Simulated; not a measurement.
## (W,Ta) mixing in the structure of WSe2

All numbers below come from DFT PBE+D3(BJ), scalar-relativistic, plane waves, PAW. Run with 420 eV cutoff, 6×6×6 k-mesh, Gaussian smearing of 0.10 eV, no spin polarisation.

Starting point, cell and atoms relaxed:

```
W Se
1.0
     0.00000   -5.67941    0.00000
    -4.91851    2.83971    0.00000
     0.00000    0.00000   -7.00561
W Se
3 6
Direct
  0.33333 0.66667 0.00000
  0.00000 0.00000 0.00000
  0.66667 0.33333 0.00000
  0.33333 0.33333 0.75944
  0.00000 0.66667 0.75944
  0.66667 0.00000 0.75944
  0.33333 0.33333 0.24056
  0.00000 0.66667 0.24056
  0.66667 0.00000 0.24056
```

Ta takes some of the 3 W sites (atoms counted from 1 in the order above); cell and atoms are relaxed within the symmetry of each ordered start. The mixing energy is per mixed site over the two end members in this structure and cell, which needn't be the stable phases, so a gain doesn't show that the mixture is stable. These are small ordered cells, not random alloys. Gaps are Kohn–Sham gaps over the whole zone.

A cell with an odd number of electrons and no spin polarisation is a metal by construction and may be lower with spin. Spin-orbit coupling is left out, which matters for the bands and energies of heavy elements.

(1) Give the relaxed cell with Ta on sites 2.

## Answers

(1)
```xyz
9
Lattice="0.0000 -5.7728 0.0000 -4.9994 2.8864 0.0000 0.0000 0.0000 -6.8926" Properties=species:S:1:pos:R:3 pbc="T T T"
W    -3.3329    0.0000    0.0000
Ta    0.0000    0.0000    0.0000
W    -1.6665   -2.8864    0.0000
Se   -1.6933   -0.9776   -5.2139
Se   -3.3061    1.9088   -5.2139
Se   -4.9994   -0.9312   -5.2139
Se   -1.6933   -0.9776   -1.6787
Se   -3.3061    1.9088   -1.6787
Se   -4.9994   -0.9312   -1.6787
```
Mixing energy 27.8 meV/site, space group P-62m (189).

Cost: 4 runs of about 10 core-minutes in all, on Intel Xeon Platinum 8259CL (Skylake/Cascade Lake) (shared hosts).